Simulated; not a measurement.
BiPt: levels along high-symmetry lines

```yaml
crystal:
  lattice:
    - [4.31500, 0.00000, 0.00000]
    - [-2.15750, 3.73690, 0.00000]
    - [0.00000, 0.00000, 5.49000]
  atoms:
    - { symbol: Bi, position: [0.33333, 0.66667, 0.25000] }
    - { symbol: Bi, position: [0.66667, 0.33333, 0.75000] }
    - { symbol: Pt, position: [0.00000, 0.00000, 0.00000] }
    - { symbol: Pt, position: [0.00000, 0.00000, 0.50000] }
```

Atom numbers follow the list: Bi1, Bi2, Pt3, Pt4.

Conventional cell: a = 4.315 Å, b = 4.315 Å, c = 5.490 Å, α = 90.00°, β = 90.00°, γ = 120.00°. Bi (atom 1) has 6 Pt at 2.84 Å as nearest neighbours. Pt (atom 3) has 2 Pt at 2.75 Å and 6 Bi at 2.84 Å as nearest neighbours.

The cell comes from COD entry 9008911, which wasn't checked; take it as a given geometry.

Spin–orbit coupling is left out, though it moves levels of the heavy atoms by tenths of an eV or more.

Level of theory: DFT, PBE, all-electron LAPW, scalar-relativistic.

The runs use a Γ-centred 9×9×6 k mesh, Fermi–Dirac smearing of 0.05 eV, basis error target 0.5 meV/atom, no spin polarisation.

Points in fractions of the reciprocal vectors of this cell: Γ (0, 0, 0), M (0.5, 0, 0), K (0.333, 0.333, 0), A (0, 0, 0.5), L (0.5, 0, 0.5), H (0.333, 0.333, 0.5). The path joins them by straight lines in the order Γ–M–K–Γ–A–L–H–A–L; legs that retrace an earlier one aren't tabulated. Energies are in eV from the Fermi level.

**Question.** Metal or insulator at this level of theory?

**Answer.** No gap opens: metallic or semimetallic.

**Question.** Tabulate bands 86 to 91, counted from the lowest band of the run, along the path.

**Answer.** 
```
k (1/Å)  point  band 86  band 87  band 88  band 89  band 90  band 91
   0.00      Γ    -1.73     0.30     0.30     1.07     1.98     2.31
   0.21           -1.73    -1.21    -0.07     0.92     1.67     2.99
   0.42           -1.80    -1.72    -0.96     0.31     0.56     2.76
   0.63           -1.96    -1.83    -1.71    -0.97    -0.62     2.35
   0.84      M    -2.63    -2.35    -1.84    -1.70    -1.35     2.23
   0.96           -2.35    -2.15    -1.84    -1.70    -1.02     2.07
   1.08           -2.26    -1.82    -1.75    -1.52    -0.44     1.50
   1.20           -1.83    -1.80    -1.76    -0.89     0.06     0.63
   1.33      K    -1.78    -1.78    -1.60    -0.19    -0.19     0.40
   1.57           -2.06    -1.81    -1.74    -0.66     0.88     0.95
   1.81           -1.80    -1.72    -1.32     0.19     1.60     1.72
   2.05           -1.73    -1.49    -0.23     0.87     1.86     2.68
   2.30      Γ    -1.73     0.30     0.30     1.07     1.98     2.31
   2.44           -1.94     0.49     0.58     0.58     1.27     2.79
   2.58           -2.36    -0.51     0.18     1.20     1.20     3.32
   2.73           -2.79    -1.40    -0.90     1.88     1.88     2.99
   2.87      A    -3.18    -1.63    -1.63     2.50     2.50     2.50
   3.08           -3.16    -1.30    -1.30     1.57     1.57     2.14
   3.29           -3.08    -1.27    -1.27     0.76     0.76     1.46
   3.50           -2.96    -2.19    -2.19     0.89     0.89     1.09
   3.71      L    -2.90    -2.75    -2.75     0.67     0.67     1.29
   3.83           -2.92    -2.65    -2.65    -0.07    -0.07     2.18
   3.95           -2.98    -2.44    -2.44    -0.83    -0.83     3.35
   4.07           -3.04    -2.22    -2.22    -1.34    -1.34     4.32
   4.20      H    -3.07    -2.10    -2.10    -1.54    -1.54     4.65
   4.44           -2.91    -2.16    -2.16    -1.10    -1.10     3.58
   4.68           -3.03    -1.30    -1.30    -0.28    -0.28     2.25
   4.92           -3.15    -1.22    -1.22     1.29     1.29     2.10
   5.17      A    -3.18    -1.63    -1.63     2.50     2.50     2.50
```

Run time: the run behind this (4 atoms in its input) took 4.9 min of wall time on one thread (processor not recorded). Command: `dft run input.yaml --threads 1 --pin off --max-ram 3072MiB --backend cpu --events-out ev --progress --plain --runs-dir out`. The program was a development build.
